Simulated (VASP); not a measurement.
Write the native input for VASP 6.6.1 that does the following.

| Quantity | Value |
| --- | --- |
| Task | single point |
| Functional | PBE0(alpha) |
| Potentials or basis | VASP PAW PBE potentials, release 64 (P, B) |
| Cutoff | 520 eV |
| k mesh | 5 × 5 × 3 |
| Occupations | fermi-dirac, width 0.05 eV |
| Spin | no spin polarisation |
| Share of exact exchange | 0.3 |
| Grid for exact exchange (PRECFOCK) | Fast |
| Exchange at q = 0 | truncated |
| Further INCAR settings | ALGO = Normal; EDIFF = 1e-07; NBANDS = 16 |

Crystal: BP.

```xyz
4
Lattice="3.1883 0.0000 0.0000 -1.5942 2.7612 0.0000 0.0000 0.0000 5.2901" Properties=species:S:1:pos:R:3 pbc="T T T"
P     0.0000    1.8408    1.9816
P     1.5942    0.9204    4.6267
B     0.0000    1.8408    0.0022
B     1.5942    0.9204    2.6472
```

Measurements of this composition are mostly on another form, of space group No. 216.

These files were run (other wordings do the same):

POSCAR

```
BP
1.0
    3.1883156361      0.0000000000      0.0000000000
   -1.5941578181      2.7611623362      0.0000000000
    0.0000000000      0.0000000000      5.2900735300
P B
2 2
Direct
    0.3333333333      0.6666666667      0.3745926600
    0.6666666667      0.3333333333      0.8745926600
    0.3333333333      0.6666666667      0.0004073400
    0.6666666667      0.3333333333      0.5004073400
```

INCAR.step1

```
SYSTEM = BP
PREC     = Accurate       ! precision mode
ENCUT    = 520            ! plane-wave cutoff, eV
EDIFF    = 1E-5           ! SCF threshold, eV
ISMEAR   = -1             ! smearing method
SIGMA    = 0.05           ! smearing width, eV
LREAL    = .FALSE.        ! projectors in reciprocal space
LASPH    = .TRUE.         ! aspherical terms in the spheres
NELM     = 100            ! most SCF steps
ALGO     = Normal         ! electronic algorithm
ISIF     = 2              ! what is computed and relaxed
LWAVE    = .TRUE.         ! write WAVECAR
LCHARG   = .FALSE.        ! write CHGCAR
NBANDS   = 16             ! bands
GGA      = PE             ! functional
```

INCAR.step2

```
SYSTEM = BP
PREC     = Accurate       ! precision mode
ENCUT    = 520            ! plane-wave cutoff, eV
EDIFF    = 1E-7           ! SCF threshold, eV
ISMEAR   = -1             ! smearing method
SIGMA    = 0.05           ! smearing width, eV
LREAL    = .FALSE.        ! projectors in reciprocal space
LASPH    = .TRUE.         ! aspherical terms in the spheres
NELM     = 100            ! most SCF steps
ALGO     = Normal         ! electronic algorithm
ISIF     = 2              ! what is computed and relaxed
LWAVE    = .FALSE.        ! write WAVECAR
LCHARG   = .FALSE.        ! write CHGCAR
GGA      = PE             ! functional
LHFCALC  = .TRUE.         ! exact exchange
AEXX     = 0.3            ! exact-exchange fraction
PRECFOCK = Fast         
HFRCUT   = -1           
NBANDS   = 16             ! bands
ISTART   = 1
```

KPOINTS

```
Automatic mesh
0
G
  5 5 3
  0 0 0
```

Potentials or basis: VASP PAW PBE potentials, release 64 (P, B).

Run with:

```sh
$ cat potpaw_PBE.64/P/POTCAR potpaw_PBE.64/B/POTCAR > POTCAR
$ cp INCAR.step1 INCAR
$ mpirun -np 1 vasp_std > vasp.out
$ cp INCAR.step2 INCAR
$ mpirun -np 1 vasp_std > vasp.out
```

Results of the run:

The pressure is -2.1 GPa. The largest force is 0.037 eV/Å and the band gap on the k mesh is 3.11 eV, indirect (least direct gap 4.68 eV).

Caveat: the k mesh is coarse (spacing up to 0.46 Å⁻¹), so the values aren't converged, least of all with exact exchange; the PAW data sets were made with another functional, which shifts forces and pressure a little; an odd mesh through Γ misses points on the zone boundary, where band edges often lie.

It took 4 min on 1 thread of Intel(R) Xeon(R) Platinum 8375C CPU @ 2.90GHz (Ice Lake), with other jobs on the host, peak memory 0.16 GiB.
